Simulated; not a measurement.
**Pt: band structure with r2SCAN**

Crystal: Pt.

```
Pt
1.0
     0.00000    1.96090    1.96090
     1.96090    0.00000    1.96090
     1.96090    1.96090    0.00000
Pt
1
Direct
  0.00000 0.00000 0.00000
```

```
Program             : unnamed code
Task                : band structure
Functional          : r2SCAN
Potentials or basis : all-electron LAPW, scalar-relativistic
Cutoff              : 270 eV (chosen from the basis error)
Basis error allowed : 0.001 eV/atom
k mesh              : 12 × 12 × 12
Occupations         : fermi-dirac, width 0.05 eV
Spin                : no spin polarisation
```

```json
{"Pressure": "4.2 GPa", "Band gap along the path": "none (metal or under the smearing width)"}
```

Levels at the corners of the path, in eV from the Fermi level:
```
point  band 17  band 18  band 19  band 20  band 21  band 22  band 23  band 24  band 25  band 26
    Γ   -10.50    -3.94    -3.94    -3.94    -1.77    -1.77    15.31    20.48    20.48    20.48
    X    -7.32    -6.88    -0.07     0.51     0.51     1.93     9.36    11.98    11.98    21.23
    W    -5.86    -4.72    -4.72    -2.13     0.52     7.54     8.69     8.69    12.68    25.45
    K    -6.50    -5.66    -2.95    -1.43    -0.18     6.11     7.06    10.64    15.37    20.93
    Γ   -10.50    -3.94    -3.94    -3.94    -1.77    -1.77    15.31    20.48    20.48    20.48
    L    -7.59    -4.04    -4.04    -0.31     0.01     0.01     6.17    14.98    19.83    19.83
    U    -6.50    -5.66    -2.95    -1.43    -0.18     6.11     7.06    10.64    15.37    20.93
    W    -5.86    -4.72    -4.72    -2.13     0.52     7.54     8.69     8.69    12.68    25.45
```

It took 8.2 s on 1 thread of Intel(R) Xeon(R) 6975P-C (Granite Rapids), with other jobs on the host, peak memory 0.39 GiB.

Caveat: spin-orbit coupling is left out, which moves the levels of the heavy elements.
